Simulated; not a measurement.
## Deforming LaMg3

```xyz
4
Lattice="0.0000 3.7465 3.7465 3.7465 0.0000 3.7465 3.7465 3.7465 0.0000" Properties=species:S:1:pos:R:3 pbc="T T T"
La    0.0000    0.0000    0.0000
Mg    3.7465    3.7465    3.7465
Mg    1.8733    1.8733    1.8733
Mg    5.6197    5.6197    5.6197
```

Atoms are numbered in the order listed.

The cell is COD entry 1522791, as deposited and not checked against the literature; nothing was relaxed. It is an old determination, and later ones may differ.

No spin–orbit coupling, which matters for the heavy atoms here.

The calculation used DFT, LDA, all-electron LAPW, scalar-relativistic.

Settings: a Γ-centred 9×9×9 k mesh, Fermi–Dirac smearing of 0.03 eV, basis error target 0.5 meV/atom, no spin polarisation.

The unchanged cell is at -2.36 GPa.

In a metal, stresses and small energies carry noise from the k mesh.

x, y and z are the Cartesian axes of the cell as listed; fractional coordinates follow a strain, and an engineering shear is twice the off-diagonal strain component.

Question: One change gave: energy change +4 meV/atom; stress change (xx, yy, zz, yz, xz, xy) 0.05, 0.05, 0.05, 0.86, 0.86, 0.86 GPa, compression positive; change of the force on Mg3 (0.055, 0.055, 0.055) eV/Å. Which change was it?
A. equal xy, yz and zx engineering shear strains of -2 %
B. equal xy, yz and zx engineering shear strains of +2 %
C. equal xy, yz and zx engineering shear strains of +1 %
D. equal xy, yz and zx engineering shear strains of -1 %

Answer: A. For equal xy, yz and zx engineering shear strains of -1 %: energy change +1 meV/atom; stress change (xx, yy, zz, yz, xz, xy) 0.01, 0.01, 0.01, 0.42, 0.42, 0.42 GPa, compression positive; change of the force on Mg3 (0.027, 0.027, 0.027) eV/Å. For equal xy, yz and zx engineering shear strains of +1 %: energy change under 1 meV/atom; stress change (xx, yy, zz, yz, xz, xy) 0.01, 0.01, 0.01, -0.40, -0.40, -0.40 GPa, compression positive; change of the force on Mg3 (-0.026, -0.026, -0.026) eV/Å. For equal xy, yz and zx engineering shear strains of +2 %: energy change +4 meV/atom; stress change (xx, yy, zz, yz, xz, xy) 0.05, 0.05, 0.05, -0.78, -0.78, -0.78 GPa, compression positive; change of the force on Mg3 (-0.051, -0.051, -0.051) eV/Å.

Timing: 5 timed runs behind this (inputs of 4 atoms) needed 54 to 56 s of wall time each (median 54 s), on one thread of Arm Neoverse V1. Launch command: `dft run input.yaml --threads 1 --pin off --max-ram 4096MiB --backend cpu --events-out ev --progress --plain --runs-dir out`. The hosts were shared, and the program was a development build.
